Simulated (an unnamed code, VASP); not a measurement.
## B26P27 (V_B): VASP beside the unnamed code

Aim: how closely do two programs agree when they are given the same cell, functional and k mesh? The cell is taken from a series of runs on this material, whose earlier steps may have relaxed, scaled, displaced or heated it; both programs get it as it stands.

Program: the unnamed code. Level of theory: plane waves, with VASP 6.6.1 beside it; r2SCAN. Results are calculated unless marked as measured.

**1. The starting structure**

The cell holds 53 atoms: 26 B and 27 P. Its edges and angles: a = 9.479 Å, b = 9.479 Å, c = 9.479 Å, α = 60.0°, β = 60.0°, γ = 60.0°. It derives from BP (BP (F-43m)). Nearest the centre at fractional (0.667, 0.333, 0.667): P37 at 1.93 Å, P46 at 1.93 Å, P38 at 1.94 Å, P40 at 1.94 Å, B6 at 3.15 Å, B22 at 3.15 Å, B26 at 3.15 Å, B3 at 3.15 Å.

Coordinates:

```
B P
1.0
     0.00000    6.70249    6.70249
     6.70249    0.00000    6.70249
     6.70249    6.70249    0.00000
B P
26 27
Direct
  0.99961 0.00014 0.99978
  0.99958 0.00013 0.33333
  0.99857 0.00062 0.66680
  0.99978 0.33320 0.99995
  0.99859 0.33362 0.33378
  0.99844 0.33369 0.66686
  0.99979 0.66678 0.99997
  0.99959 0.66660 0.33334
  0.99978 0.66674 0.66643
  0.33316 0.00010 0.99976
  0.33303 0.00003 0.33323
  0.33301 0.00000 0.66653
  0.33354 0.33359 0.99885
  0.33300 0.33337 0.33317
  0.33381 0.33360 0.66681
  0.33316 0.66657 0.99979
  0.33315 0.66656 0.33336
  0.33352 0.66565 0.66683
  0.66664 0.00054 0.99880
  0.66634 0.00001 0.33318
  0.66663 0.00081 0.66681
  0.66670 0.33368 0.99854
  0.66662 0.33362 0.33395
  0.66625 0.66673 0.99995
  0.66662 0.66560 0.33376
  0.66671 0.66542 0.66688
  0.24958 0.24988 0.24996
  0.24980 0.24982 0.58304
  0.24961 0.24999 0.91643
  0.24953 0.58341 0.24979
  0.24962 0.58322 0.58326
  0.24959 0.58314 0.91648
  0.24950 0.91656 0.24977
  0.24960 0.91671 0.58315
  0.24955 0.91652 0.91664
  0.58277 0.24981 0.25004
  0.58341 0.25043 0.58357
  0.58269 0.24977 0.91672
  0.58297 0.58324 0.24986
  0.58272 0.58359 0.58302
  0.58300 0.58322 0.91649
  0.58287 0.91668 0.24988
  0.58281 0.91687 0.58306
  0.58301 0.91660 0.91647
  0.91618 0.25003 0.24985
  0.91627 0.24983 0.58312
  0.91622 0.24999 0.91649
  0.91619 0.58320 0.24986
  0.91624 0.58323 0.58326
  0.91624 0.58325 0.91652
  0.91638 0.91655 0.24980
  0.91625 0.91660 0.58326
  0.91621 0.91659 0.91647
```

**2. The unnamed code: single point, r2SCAN**

The unnamed code runs on its PAW soft_1 files.

A single point takes one fixed geometry, so differences don't come from the geometry; what else differs is listed under the comparison.

Contents of input.yaml:

```yaml
crystal:
  checkpoint: "../q0_M3.relax.run"
  host: checkpoint
basis:
  ecutwfc: 500
  xc_grid: 2
hamiltonian:
  xc: r2scan
  pseudopotentials: { kind: paw, paw: { folder: soft_1 } }
kpoints:
  mp_grid: { grid: [2, 2, 2], shift: [0.5, 0.5, 0.5] }
magnetization:
  spin_polarized: true
  initial_magnetization: 3
  spin_locking: { lock_magnetization: hard }
scf:
  occupations: { method: fixed }
  max_iter: 80
output:
  forces: true
  eigenvalues: true
  charged_corrections:
    epsilon: 9.31
    static_epsilon: 9.42
    defect_position: [0.666667, 0.333333, 0.666667]
  eigenstates: { localisation: true }
  populations: true
  efg: {}
checkpoint:
  read: "../q0_M3.relax.run"
  write: "../q0_M3.point.run"
  compress: false
  write_wavefunctions: false
  write_every: 100000
```

The run is started by

```console
$ dft run input.yaml --threads 8 --pin off --max-ram 15073MiB --backend cpu --events-out ev --progress --plain --runs-dir out
```

Numbers of over 12 decimals in the logs are rounded to 6 here.

Output:

```text
Warning: This run holds its total moment fixed (magnetization.spin_locking.lock_magnetization: hard) and mixes its density by anderson or broyden (scf.mixing.algorithm, typed or taken by auto). Slabs with a fixed moment have converged under broyden above another state at the same moment, at the default mixing steps and at smaller ones, and under scf.lower_state_search: standard, light or off a state that such a mixer [...]
crystal.checkpoint: the structure is that of <dir>, a `relax` run, at its step 5: its result, under r2scan at a charge of 0 e; 53 atoms read, 0 with a starting moment; crystal.structure_sha256 for this input is
Engine: dft, x86_64-unknown-linux-gnu
Pseudopotentials: kind: paw
Pseudopotential: B, paw, valence charge 3, recommended cutoff 500 eV (meta_gga), soft_1/B.paw
Pseudopotential: P, paw, valence charge 5, recommended cutoff 500 eV (meta_gga), soft_1/P.paw
Functional definition: r2SCAN
  parameter k0 = 0.174
  parameter k1 = 0.065
  parameter a1 = 4.9479
  exchange = r2scan_x(k0 = k0, k1 = k1, a1 = a1)
  correlation = r2scan_c
Crystal: 53 atoms, lattice volume = 602.196 Å³
Basis set: ecut = 500 eV, 15353 PW (Γ), exchange–correlation on 144×144×144 points (8 copies of the dense FFT grid, shifted against one another)
Bands: 161, of which v1, the nominal top of the filled ones, is band 107 counted from 1 (106 counted from 0)
Symmetry: 1 space group operations
Space group: P1 (ITA 1), of the structure as read, at distance tolerance 8.4e-5 Å
Magnetic group: BNS 1.1 (UNI 1), of the structure as read, at distance tolerance 8.4e-5 Å
k-points: 4 of 8 (time reversal used)
Non-local potential: B, projectors of the file, l = 0: 2, l = 1: 2, l = 2: 1
Non-local potential: P, projectors of the file, l = 0: 2, l = 1: 2, l = 2: 1
PAW form: soft (Blöchl's): semilocal exchange-correlation on the pseudo side does not see the compensation charge
PAW frozen core: B, regenerated for the run's functional (the file was generated under x = pbe(κ = 0.804, μ = 0.219515), c = pbe(β = 0.066725))
PAW frozen core: P, regenerated for the run's functional (the file was generated under x = pbe(κ = 0.804, μ = 0.219515), c = pbe(β = 0.066725))
PAW one-centre angular grid: B, 302 points (default); XC on 223 of its mesh's 2233 points in the sphere
PAW one-centre angular grid: P, 302 points (default); XC on 160 Gauss nodes
Initial density: read from a saved state, or passed on in memory by an earlier SCF of this step, an earlier step, the calling program or the single point that the run made first
Stability of the state it starts from, as read at its close in the collinear treatment: not read, because the mixer in use, unlike msr1, does not test its closes by its own steps (another_mixer); its run was given moments
Starting moments: Σ|m| = 3 μB on 53 of 53 sites; this step starts from the density that it was given
Initial wavefunctions: those read from a saved state, or passed on in memory by an earlier step or the calling program
Functional: x = r2scan, c = r2scan; τ floored in thin density (d = 2e-4 eV/Å³)
SCF iter   1: F=—  HF=-24588.872373 eV  |F-HF|=—  |Δ(HF+E_count)|=         —  Δρ=8.14e-7 (↑7.86e-7 ↓8.14e-7)  dr2=1.20e-8  dr2_τ=4.43e-11  dr2_m=1.76e-11  M=3.000 μB ∫|m|=3.086 μB  β_m=1.20  ethr=1.78e-11  ⟨swp⟩=3.5  Hψ=3054  notcnv=0
preconditioner: auto → Resta (q_TF=auto, 2.294 Å⁻¹)  ε∞=4.7  [insulator: Δε(μ)=0.482 eV  Ē_g=11.559 eV  n_scr=112 (ndim 8)  ℏωp=22.1 eV  f_vac=0.000  ε∞_Penn≈4.7]
spin=Collinear: Resta preconditioning applied to the charge; magnetization (m = ρ↑ − ρ↓) channel mixes plain (no charge-response kernel on spin).
SCF iter   2: F=-24588.872373 eV  HF=-24588.872373 eV  |F-HF|=4.44e-9  |Δ(HF+E_count)|=   3.48e-9  Δρ=6.18e-7 (↑6.07e-7 ↓6.18e-7)  dr2=6.92e-9  dr2_τ=2.49e-11  dr2_m=2.02e-12  M=3.000 μB ∫|m|=3.086 μB  ethr=5.62e-12  ⟨swp⟩=2.0  Hψ=2172  notcnv=0
SCF 1 converged in 2 iterations: F = -24588.872373 eV  dr2 = 6.92e-9
  greatest PAW one-centre occupation: 0.796 electrons in one spin orbital (limit 2), on the P atom at site 39 (counted from 0), in its partial waves of l = 0
this state was not tested for a lower state beside it, because the mixer in use, unlike msr1, does not test its closes by its own steps (another_mixer; see scf.mixing.algorithm and scf.lower_state_search)
SCF converged after 2 iterations
Magnetization: 3.0000 μB (108.0000 up, 105.0000 down)
Absolute magnetization: 3.0877 μB (∫|ρ↑−ρ↓|, with the PAW one-centre terms)
[...]
atom  50  B  V_zz =    +0.147032   η = 0.5952   by run symmetry: allowed
            electrostatic potential = -326.533520 V   contact ρ = 485.117753 e/Å³   contact ρ_s (e/Å³): all electrons +0.055657, valence +0.071907
  atom  51  P  V_zz =    +0.244863   η = 0.9667   by run symmetry: allowed
            electrostatic potential = -1495.708080 V   contact ρ = 16083.790545 e/Å³   contact ρ_s (e/Å³): all electrons +0.036117, valence +0.034575
  atom  52  B  V_zz =    +0.209473   η = 0.1859   by run symmetry: allowed
            electrostatic potential = -326.515443 V   contact ρ = 485.123038 e/Å³   contact ρ_s (e/Å³): all electrons +0.065838, valence +0.082771
  atom  53  P  V_zz =    +0.328247   η = 0.5911   by run symmetry: allowed
            electrostatic potential = -1495.703571 V   contact ρ = 16083.788103 e/Å³   contact ρ_s (e/Å³): all electrons +0.032829, valence +0.031350
--- Band table (eV; the first three rows and the last of 8) ---
  k-point 0 ↑: bands = [... 103 lower, 8.9506, 8.9540, 9.3499, 9.9956, 9.9989, 11.5338, 11.5343, 11.5435, ... 50 higher]
  k-point 1 ↑: bands = [... 103 lower, 8.2561, 8.7483, 8.8621, 9.5970, 9.7530, 11.4149, 12.3085, 12.4271, ... 50 higher]
  k-point 2 ↑: bands = [... 103 lower, 8.2577, 8.7507, 8.8621, 9.5969, 9.7539, 11.4156, 12.3078, 12.4277, ... 50 higher]
  k-point 3 ↓: bands = [... 103 lower, 8.6259, 8.8845, 9.6271, 10.5018, 10.6921, 11.4821, 12.3609, 12.4767, ... 50 higher]
--- Löwdin populations: 53 sites ---
  site symbol       q [e]    m [muB]
     0      B      3.6707     0.0011
     1      P      4.2483     0.0642
     2      B      3.6708     0.0008
     3      P      4.2498     0.0664
     4      B      3.6637     0.0228
     5      P      4.2548     0.0052
     6      B      3.6725     0.0069
     7      P      4.2586     0.0101
     8      B      3.6636     0.0228
     9      P      4.2548     0.0052
    10      B      3.6623     0.0267
    11      P      4.2544     0.0058
    12      B      3.6722     0.0071
    13      P      4.2586     0.0106
    14      B      3.6707     0.0011
    15      P      4.2484     0.0643
    16      B      3.6725     0.0069
    17      P      4.2587     0.0102
    18      B      3.6708     0.0008
    19      P      4.2498     0.0665
    20      B      3.6727    -0.0026
    21      P      4.4971     0.5156
    22      B      3.6736    -0.0038
    23      P      4.4867     0.5342
[...]
45      P      4.2545     0.0050
    46      P      4.2618     0.0009
    47      B      3.6725     0.0069
    48      P      4.2587     0.0101
    49      B      3.6637     0.0226
    50      P      4.2549     0.0051
    51      B      3.6624     0.0264
    52      P      4.2544     0.0057
  spilling = 0.008610 (of n_electrons = 213.000000)
```

It took 24 s on 8 threads of Intel Xeon Platinum 8375C at 2.90GHz (Ice Lake), shared host; peak memory 4.4 GiB.

**3. VASP: single point, r2SCAN**

The same cell, functional and mesh now go to VASP, with its own data sets.

Lines of VASP's logs that name or quote its potential files are left out.

Contents of INCAR:

```
SYSTEM = B26P27
PREC = Accurate
ENCUT = 460
EDIFF = 1E-06
NELM = 200
ISMEAR = 0
SIGMA = 0.01
LREAL = Auto
ALGO = Normal
METAGGA = R2SCAN
LASPH = .TRUE.
NBANDS = 144
ISPIN = 2
MAGMOM = 0 0 0.02 0 0.02 0.02 0 0 0 0 -0 -0 0.02 -0 0.02 0 0 0.02 0.02 -0 0.02 0.02 0.02 0 0.02 0.02 0.03 0.03 0 0 0 0 0.01 0.03 0 0.03 0.18 0.19 0 0.19 0 0.03 0.03 0 0 0.19 0 0 0 0 0 0 0
LORBIT = 11
LWAVE = .FALSE.
LCHARG = .FALSE.
ISIF = 2
ISYM = 0
NUPDOWN = 3
GGA_COMPAT = .FALSE.
LMIXTAU = .TRUE.
KPAR = 4
```

Contents of POSCAR:

```
B26P27
1.0
    0.0000000000      6.7024878823      6.7024878823
    6.7024878823      0.0000000000      6.7024878823
    6.7024878823      6.7024878823      0.0000000000
B P
26 27
Direct
    0.9996082921      0.0001378035      0.9997772291
    0.9995784736      0.0001349104      0.3333292495
    0.9985687266      0.0006164839      0.6668007712
    0.9997811343      0.3332005622      0.9999527335
    0.9985923880      0.3336225376      0.3337760150
    0.9984359126      0.3336929758      0.6668579828
    0.9997861823      0.6667765377      0.9999741862
    0.9995932427      0.6666041605      0.3333384526
    0.9997755336      0.6667448156      0.6664282586
    0.3331621402      0.0001045517      0.9997641005
    0.3330290895      0.0000251198      0.3332272411
    0.3330100532      0.0000002191      0.6665278915
    0.3335351347      0.3335905625      0.9988509997
    0.3330023123      0.3333737222      0.3331687994
    0.3338111643      0.3336049780      0.6668140636
    0.3331620036      0.6665743766      0.9997893989
    0.3331497341      0.6665579002      0.3333557552
    0.3335206358      0.6656469903      0.6668333587
    0.6666362877      0.0005373523      0.9987976813
    0.6663395780      0.0000135424      0.3331813831
    0.6666263318      0.0008056506      0.6668075465
    0.6667031648      0.3336794895      0.9985426771
    0.6666219320      0.3336196637      0.3339493196
    0.6662500134      0.6667324019      0.9999474041
    0.6666175634      0.6656009734      0.3337607963
    0.6667085423      0.6654178832      0.6668752934
    0.2495834183      0.2498781647      0.2499643843
    0.2497965283      0.2498195345      0.5830380493
    0.2496104165      0.2499884431      0.9164267741
    0.2495311542      0.5834146963      0.2497927683
    0.2496153734      0.5832229608      0.5832633570
    0.2495896036      0.5831428603      0.9164795184
    0.2495030604      0.9165618116      0.2497743271
    0.2496037846      0.9167143604      0.5831465743
    0.2495477823      0.9165198204      0.9166354047
    0.5827734223      0.2498105955      0.2500387660
    0.5834078732      0.2504311549      0.5835650611
    0.5826934383      0.2497694150      0.9167204818
    0.5829702217      0.5832408629      0.2498560994
    0.5827173401      0.5835935026      0.5830173230
    0.5830010375      0.5832167381      0.9164910481
    0.5828696957      0.9166809978      0.2498831569
    0.5828076810      0.9168715154      0.5830638659
    0.5830098783      0.9166034462      0.9164691959
    0.9161836914      0.2500289907      0.2498487558
    0.9162736368      0.2498341408      0.5831163541
    0.9162194155      0.2499860409      0.9164930474
    0.9161909608      0.5831962176      0.2498570839
    0.9162393141      0.5832280345      0.5832599394
    0.9162418777      0.5832484216      0.9165171894
    0.9163773907      0.9165477856      0.2498037309
    0.9162485416      0.9165958144      0.5832634712
    0.9162059569      0.9165863655      0.9164672608
```

Contents of KPOINTS:

```
Points of the shifted mesh
8
Reciprocal
 0.2500000000  0.2500000000  0.2500000000 1
 0.2500000000  0.2500000000  0.7500000000 1
 0.2500000000  0.7500000000  0.2500000000 1
 0.2500000000  0.7500000000  0.7500000000 1
 0.7500000000  0.2500000000  0.2500000000 1
 0.7500000000  0.2500000000  0.7500000000 1
 0.7500000000  0.7500000000  0.2500000000 1
 0.7500000000  0.7500000000  0.7500000000 1
```

PAW data sets: B and P (PBE family, release 64).

The run is started by

```console
$ mpirun -np 8 vasp_std
```

Output:

```text
[banner, memory and clock lines left out]
running    8 mpi-ranks, on    1 nodes
[...]
|                                                                             |
|           W    W    AA    RRRRR   N    N  II  N    N   GGGG   !!!           |
|           W    W   A  A   R    R  NN   N  II  NN   N  G    G  !!!           |
|           W    W  A    A  R    R  N N  N  II  N N  N  G       !!!           |
|           W WW W  AAAAAA  RRRRR   N  N N  II  N  N N  G  GGG   !            |
|           WW  WW  A    A  R   R   N   NN  II  N   NN  G    G                |
|           W    W  A    A  R    R  N    N  II  N    N   GGGG   !!!           |
|                                                                             |
|     For optimal performance we recommend to set                             |
|       NCORE = 2 up to number-of-cores-per-socket                            |
|     NCORE specifies how many cores store one orbital (NPAR=cpu/NCORE).      |
|     This setting can greatly improve the performance of VASP for DFT.       |
[...]
|                                                                             |
|     You enforced a specific xc type in the INCAR file but a different       |
|     [... a line on the potential file left out ...]
|     I HOPE YOU KNOW WHAT YOU ARE DOING!                                     |
|                                                                             |

 LDA part: xc-table for (None), standard interpolation
 POSCAR, INCAR and KPOINTS ok, starting setup
[...]
entering main loop
       N       E                     dE             d eps       ncg     rms          rms(c)
DAV:   1     0.532424765544E+03    0.53242E+03   -0.90821E+04  4608   0.124E+03
DAV:   2    -0.441324583600E+03   -0.97375E+03   -0.91964E+03  5576   0.225E+02
DAV:   3    -0.504572970221E+03   -0.63248E+02   -0.62207E+02  5688   0.538E+01
DAV:   4    -0.505983696608E+03   -0.14107E+01   -0.13987E+01  5712   0.851E+00
[...]
DAV:  18    -0.454962777708E+03   -0.16221E-05   -0.57461E-07  2824   0.203E-03    0.421E-03
DAV:  19    -0.454962782287E+03   -0.45789E-05   -0.16531E-06  2832   0.387E-03    0.111E-03
DAV:  20    -0.454962782674E+03   -0.38683E-06   -0.18003E-07  2688   0.121E-03
   1 F= -.45496278E+03 E0= -.45496278E+03  d E =-.512977E-14  mag=     3.0000
```

Parts of OUTCAR (step 3):

```text
  FREE ENERGIE OF THE ION-ELECTRON SYSTEM (eV)
  ---------------------------------------------------
  free  energy   TOTEN  =      -454.9627826735 eV

  energy  without entropy=     -454.9627826735  energy(sigma->0) =     -454.96278267

 magnetization (x)
# of ion       s       p       d       tot
------------------------------------------
    1       -0.000   0.001   0.000   0.001
    2       -0.000   0.001   0.000   0.001
    3        0.003   0.020   0.000   0.023
    4        0.000   0.004   0.000   0.004
    5        0.003   0.020   0.000   0.023
    6        0.004   0.022   0.000   0.026
    7        0.000   0.004   0.000   0.004
    8       -0.000   0.001   0.000   0.001
    9        0.000   0.004   0.000   0.004
   10       -0.000   0.001   0.000   0.001
   11       -0.001   0.000   0.000  -0.001
   12       -0.001  -0.001   0.000  -0.001
   13        0.003   0.020   0.000   0.023
[...]
--------------------------------------------------
tot          0.251   1.510   0.000   1.761

[... 1 further part left out ...]
```

The run ends at a pressure of 7.36 GPa, with forces up to 0.060 eV/Å.

**4. Differences**

Known differences besides the potentials themselves: VASP starts from the moments at which the unnamed code ended; VASP keeps PBE cores, the unnamed code makes them for the functional; fixed occupations in the unnamed code, narrow Gaussian smearing in VASP; the cutoff is 500 eV in the unnamed code and 460 eV in VASP (PREC = Accurate, projectors in real space); site moments are counted in spheres of each program's own size. Total energies have different zeros and are not compared.

Compared:

| quantity | unnamed code | VASP | difference |
| --- | --- | --- | --- |
| total moment, fixed by the input (μB) | 3.00 | 3.00 | 0.00 |
| moment on P38 (μB) | 0.18 | 0.28 | -0.09 |
| moment on P46 (μB) | 0.18 | 0.28 | -0.09 |
| moment on P40 (μB) | 0.18 | 0.28 | -0.09 |
| moment on P37 (μB) | 0.18 | 0.27 | -0.09 |

The largest component of a force difference here is 31 meV/Å.

**5. What came out**

- difference in moment on P38 (single point, r2SCAN): -0.092 μB
- r.m.s. force difference (single point, r2SCAN): 8.7 meV/Å

What this shows: The r.m.s. force difference is 8.7 meV/Å (single point, r2SCAN), within the 12 meV/Å picked in this series as the mark of a large difference. Such differences can come from data sets, numerical settings and the points named under the comparisons, not from the functional's error against experiment.

[Lines on the potential files, build, host, timing and source positions are cut from VASP's logs without a mark.]

[Logs are printed without paths, hosts, clocks, repeated set-up lines and the standing remarks that a program may print on its own settings, such as how far it seeks lower states.]

[Hosts, paths, dates, database ids (printed as entryN), source tags and the programs' standing remarks are cut or masked in the printed files.]

[VASP runs that did not converge can be left out without a line of their own.]
